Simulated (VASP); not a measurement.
TaF3: relaxation of cell and atoms with PBEsol

Crystal: TaF3.

```
Ta F
1.0
     3.90120    0.00000    0.00000
     0.00000    3.90120    0.00000
     0.00000    0.00000    3.90120
Ta F
1 3
Direct
  0.00000 0.00000 0.00000
  0.00000 0.00000 0.50000
  0.00000 0.50000 0.00000
  0.50000 0.00000 0.00000
```

```yaml
Program: VASP 6.6.1
Task: relaxation of cell and atoms
Functional: PBEsol
Potentials_or_basis: VASP PAW PBE potentials, release 64 (Ta_pv, F)
Cutoff: 600 eV
k_mesh: 5 × 5 × 5
Occupations: fermi-dirac, width 0.05 eV
Spin: no spin polarisation
Target_pressure: 2 GPa
Further_INCAR_settings: ALGO = Normal; EDIFF = 1e-06; IBRION = 2; EDIFFG = -0.01; NSW = 40; ISIF = 3
Target_pressure: 2 GPa
```

```
Relaxed volume                                         : 16.66 Å³/atom
Relaxed cell                                           : a = 4.055 Å, b = 4.055 Å, c = 4.055 Å, α = 90.00°, β = 90.00°, γ = 90.00°
Space group after relaxing (to 0.05 Å)                 : Pm-3m (No. 221)
Energy change on relaxing (the enthalpy is what falls) : -119.0 meV/atom
Ionic steps                                            : 4
Pressure after relaxing                                : 2.0 GPa
Band gap on the k mesh                                 : none (metal or under the smearing width)
```

The path:
```csv
step,energy change (eV),largest force (eV/Å),pressure (GPa),volume (Å³)
1,0.0000,0.0000,20.93,59.37
2,-0.2005,0.0000,-10.21,75.75
3,-0.4779,0.0000,1.68,66.81
4,-0.4762,0.0000,1.96,66.65
```

Final structure:
```
Ta F
1.0
     4.05455    0.00000    0.00000
     0.00000    4.05455    0.00000
     0.00000    0.00000    4.05455
Ta F
1 3
Cartesian
  0.0000 0.0000 0.0000
  0.0000 0.0000 2.0273
  0.0000 2.0273 0.0000
  2.0273 0.0000 0.0000
```

Levels at points of the mesh, in eV from the Fermi level:
```tsv
k point	band 12	band 13	band 14	band 15	band 16	band 17	band 18	band 19	band 20
(0.00, 0.00, 0.00)	-8.35	-8.31	-8.31	-8.31	-0.97	-0.97	-0.97	-0.10	2.05
```

Wall time 28 s on 1 thread of Intel(R) Xeon(R) Platinum 8488C (Sapphire Rapids) (shared host), peak memory 0.19 GiB.

Caveat: the cell is relaxed towards a set pressure, so the enthalpy falls and the energy may rise; the PAW data sets were made with another functional, which shifts forces and pressure a little. The run has no spin-orbit coupling, so splittings on Ta are missing.
